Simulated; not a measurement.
Crystal: Si.

```
CELL_PARAMETERS angstrom
0.00000 2.72185 2.72185
2.72185 0.00000 2.72185
2.72185 2.72185 0.00000
ATOMIC_POSITIONS crystal
Si 0.50000 0.50000 0.50000
Si 0.75000 0.75000 0.75000
```

- Program: an electronic-structure code
- Task: relaxation of cell and atoms
- Functional: revPBE
- Potentials or basis: built-in PAW
- Cutoff: 420 eV (not typed: the program's choice for these potentials)
- k mesh: 8 × 8 × 8
- Occupations: fermi-dirac, width 0.05 eV
- Spin: no spin polarisation

At the start: volume 20.16 Å³/atom.

Where does the relaxation end?

It ends after 4 steps and the volume is 20.72 Å³/atom (+2.8 %); space group Fd-3m (No. 227, to 0.05 Å).

Step by step:
| step | energy change (eV) | largest force (eV/Å) | volume (Å³) |
| --- | --- | --- | --- |
| 1 | 0.0000 | 0.0000 | 40.33 |
| 2 | -0.0080 | 0.0000 | 41.17 |
| 3 | -0.0085 | 0.0000 | 41.44 |
| 4 | -0.0086 | 0.0000 | 41.44 |

Final structure:
```
Si
1.0
     0.00000    2.74663    2.74663
     2.74663    0.00000    2.74663
     2.74663    2.74663    0.00000
Si
2
Direct
  0.50000 0.50000 0.50000
  0.75000 0.75000 0.75000
```

Caveat: the plane-wave basis is chosen anew once the cell has moved, so the energies of steps on either side of that aren't comparable; the PAW data sets come from PBE, with cores solved anew for the run's functional, which leaves a small shift of forces and pressure.

Run time: a run of the revPBE cell relaxation behind this (2 atoms in its input) took 1.2 s (wall time) on 2 threads of Intel Xeon 6975P-C (Granite Rapids), with a peak memory of 0.34 GiB. Command: `dft run input.yaml --threads 2 --pin off --max-ram 5632MiB --backend cpu --events-out ev --progress --plain --runs-dir out`. The host was shared with other jobs. The program was a development build.
